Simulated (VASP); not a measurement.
The system is MnI2.

```
Mn I
1.0
     4.16000    0.00000    0.00000
    -2.08000    3.60267    0.00000
     0.00000    0.00000   13.64000
Mn I
2 4
Direct
  0.00000 0.00000 0.00000
  0.00000 0.00000 0.50000
  0.33333 0.66667 0.12500
  0.66667 0.33333 0.37500
  0.33333 0.66667 0.62500
  0.66667 0.33333 0.87500
```

Base run:

- Program: VASP 6.6.1
- Functional: PBEsol
- Potentials or basis: VASP PAW PBE potentials, release 64 (Mn_pv, I)
- Cutoff: 520 eV
- k mesh: 6 × 6 × 2
- Occupations: gaussian, width 0.05 eV
- Spin: collinear spin, antiferromagnetic start
- Starting moments: [4.0, -4.0, 0.0, 0.0, 0.0, 0.0] μB
- Hubbard terms: Mn d U = 4 eV

Its results: band gap on the k mesh 2.58 eV; pressure -1.2 GPa; net moment 0.00 μB per cell; site moments Mn +4.59, -4.59; I +0.04, -0.04 μB; largest force 0.314 eV/Å.

**Question.** The run is repeated on the same cell with these changes: spin from collinear spin, antiferromagnetic start to collinear spin, ferromagnetic start; moments at the start from [4.0, -4.0, 0.0, 0.0, 0.0, 0.0] to [4.0, 4.0, 0.0, 0.0, 0.0, 0.0]. What comes out?

**Answer.** Band gap on the k mesh 2.48 eV; pressure -1.2 GPa; net moment 10.00 μB per cell; site moments Mn +4.59; I +0.04 μB; largest force 0.315 eV/Å.

Caveats: the PAW data sets were made with another functional, which shifts forces and pressure a little; spin-orbit coupling is left out, which moves the levels of the heavy elements; the cell's inner coordinates are idealised or old, which leaves forces on the atoms; this functional lacks dispersion, which binds the layers, so the pressure and a relaxed spacing across them are unreliable.

A k mesh can miss the band edges.

Run times: of two timed runs behind this (PBEsol+U single point; inputs of 6 atoms), the shorter needed 4.3 min of wall time and the longer 5.2 min, on one MPI rank of Intel Xeon Platinum 8488C (Sapphire Rapids). Launch command: `mpirun -np 1 vasp_std > vasp.out`. The hosts were shared with other jobs, which can slow a run.
